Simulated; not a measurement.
The system is ScAs.

```xyz
2
Lattice="0.0000 2.7320 2.7320 2.7320 0.0000 2.7320 2.7320 2.7320 0.0000" Properties=species:S:1:pos:R:3 pbc="T T T"
As    2.7320    2.7320    2.7320
Sc    0.0000    0.0000    0.0000
```

```yaml
Program: an electronic-structure code
Task: relaxation of cell and atoms
Functional: PBEsol0
Potentials_or_basis: built-in PAW
Cutoff: "420 eV (not typed: the program's choice for these potentials)"
k_mesh: 4 × 4 × 4
Occupations: fermi-dirac, width 0.05 eV
Spin: no spin polarisation
```

At the start: volume 20.39 Å³/atom.

Q: Where does the relaxation end?

A: It ends after 5 steps and the volume is 19.87 Å³/atom (-2.6 %); space group Fm-3m (No. 225, to 0.05 Å).

The path:
| step | energy change (eV) | largest force (eV/Å) | volume (Å³) |
| --- | --- | --- | --- |
| 1 | 0.0000 | 0.0000 | 40.78 |
| 2 | -0.0023 | 0.0000 | 38.84 |
| 3 | -0.0086 | 0.0000 | 39.76 |
| 4 | -0.0086 | 0.0000 | 39.73 |
| 5 | -0.0084 | 0.0000 | 39.73 |

Final structure:
```yaml
crystal:
  lattice:
    - [0.00000, 2.70830, 2.70830]
    - [2.70830, 0.00000, 2.70830]
    - [2.70830, 2.70830, 0.00000]
  atoms:
    - { symbol: As, position: [0.50000, 0.50000, 0.50000] }
    - { symbol: Sc, position: [0.00000, 0.00000, 0.00000] }
```

Caveat: the k mesh is coarse (spacing up to 0.50 Å⁻¹), so the values aren't converged, least of all with exact exchange; the plane-wave basis is chosen anew once the cell has moved, so the energies of steps on either side of that aren't comparable; the PAW data sets come from PBE, with cores solved anew for the run's functional, which leaves a small shift of forces and pressure.

Time and hardware: the PBEsol0 cell relaxation behind this (2 atoms in its input) took 19 s (wall time) on 2 threads of Intel Xeon 6975P-C (Granite Rapids), with a peak memory of 0.73 GiB. The command was `dft run input.yaml --threads 2 --pin off --max-ram 5632MiB --backend cpu --events-out ev --progress --plain --runs-dir out`. The host was shared, so the time is rough. The program was a development build.
